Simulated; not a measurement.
# Calculated with an electronic-structure code: NaBiF6, settings compared

Launch command:

```bash
dft run input.yaml --threads 1 --pin off --max-ram 2560MiB --backend cpu --events-out ev --progress --plain --runs-dir out
```

Input:

```yaml
crystal:
  lattice:
    - [5.427886, 0.0, 0.0]
    - [-2.713943, 4.70069, 0.0]
    - [0.0, -3.13379, 5.016258]
  atoms:
    - { symbol: Bi, position: [0.0, 0.0, 0.0] }
    - { symbol: Na, position: [0.5, 0.0, 0.5] }
    - { symbol: F, position: [0.399, 0.214, 0.24] }
    - { symbol: F, position: [0.026, 0.425, 0.24] }
    - { symbol: F, position: [0.815, 0.841, 0.24] }
    - { symbol: F, position: [0.601, 0.786, 0.76] }
    - { symbol: F, position: [0.974, 0.575, 0.76] }
    - { symbol: F, position: [0.185, 0.159, 0.76] }
  symmetry: { tolerance: 0.0003 }
kpoints:
  mp_grid: { grid: [5, 5, 5], shift: [0, 0, 0] }
magnetization:
  spin_polarized: false
scf:
  occupations: { method: gaussian, width: 0.1472 }
hamiltonian:
  pseudopotentials: { kind: paw }
  xc: pbesol
basis:
  ecutwfc: 420
output:
  forces: true
  stress: true
  eigenvalues: true
  write_density: true
  write_potential: true
  elf: true
  volumetric_format: npy
```

Origin of the cell: a database entry, scaled a little.

Output of this run (shortened):

```
SCF iter   1: F=—  HF=-18520.791080 eV  Δρ=1.20e-2  dr2=1.20e-1  defer=17
SCF iter   2: F=—  HF=-18520.756584 eV  Δρ=2.26e-3  dr2=2.57e-3  defer=65
SCF iter   3: F=—  HF=-18520.755996 eV  Δρ=6.39e-4  dr2=3.60e-4  defer=65
SCF iter   4: F=—  HF=-18520.756100 eV  Δρ=1.28e-4  dr2=1.46e-5  defer=65
SCF iter   5: F=—  HF=-18520.756095 eV  Δρ=2.17e-5  dr2=4.81e-7  defer=65
SCF iter   6: F=-18520.756095 eV  HF=-18520.756095 eV  Δρ=6.41e-6  dr2=4.73e-8
SCF 1 converged in 6 iterations: F = -18520.756095 eV  dr2 = 4.73e-8
SCF converged after 6 iterations
Free energy (F): -18520.756095 eV
Harris-Foulkes:  -18520.756095 eV  (|F-HF|=7.81e-8)
Internal energy: -18520.756095 eV  (E = F + TS)
E sigma→0 (E₀):  -18520.756095 eV
Fermi energy:    1.330794 eV
--- Per-component energies (eV) ---
  E_band       = -714.676691
  E_kinetic    = 1653.842810
  E_local      = -7130.957266  (includes V_loc(G=0)·N_el)
  E_nonlocal   = 1133.519867
  E_hartree    = 2577.391938
  E_xc         = -651.740248
  E_vxc        = -791.430413  (∫ρ·V_xc dr)
  E_paw        = -11934.517125  (= ΣΔE_a)
  E_vpaw       = -734.454050  (= ΣTr[D̂ρ^β])
  E_aug_tail   = 0.011968  (compensation charges beyond the density's cutoff)
  E_ewald      = -4168.707141
  E_core_change = 0.399102  (= ΣΔE_core)
  E_smearing   = -0.000000  (= −TS)
  Σ components = -18520.756095   (vs F -18520.756095, Δ=0.00e0)
--- Forces (eV/Å), atoms counted from 1 ---
  atom   1  Bi    -0.000000     0.000000     0.000000
  atom   2  Na     0.000000    -0.000000     0.000000
  atom   3  F      0.282949    -0.217663    -0.012047
  atom   4  F      0.047028     0.353873    -0.012047
  atom   5  F     -0.329977    -0.136209    -0.012047
  atom   6  F     -0.282949     0.217663     0.012047
  atom   7  F     -0.047028    -0.353873     0.012047
  atom   8  F      0.329977     0.136209     0.012047
  max |Σ_I F_I| component: 2.78e-17 eV/Å
--- Stress (GPa, compression-positive) ---
        0.443160       0.000000      -0.000000
       -0.000000       0.443160      -0.000000
        0.000000      -0.000000       0.203078
  P = ⅓ Tr σ = 0.3631 GPa (3.631 kbar)
```

The same input was run again with these changes:

1. `kpoints.mp_grid.grid` [5, 5, 5] → [8, 8, 8]
2. `hamiltonian.xc` pbesol → lda

| run | end | SCF iterations | P (GPa) | max force component (eV/Å) | moment (μB) | ΔE(σ→0) (meV/atom) |
| --- | --- | --- | --- | --- | --- | --- |
| base | converged | 6 | 0.36 | 0.354 | – | 0 |
| 1 | converged | 6 | 0.36 | 0.354 | – | 0.00 |
| 2 | converged | 7 | -2.82 | 0.273 | – | – |

Energies are compared only where functional, datasets, charge and starting cell are the same.

Caveats of the base run: no spin-orbit coupling, though heavy elements are present.

The base run took 17 s of wall time on 1 CPU thread(s) of a shared host, from the program's own first density.
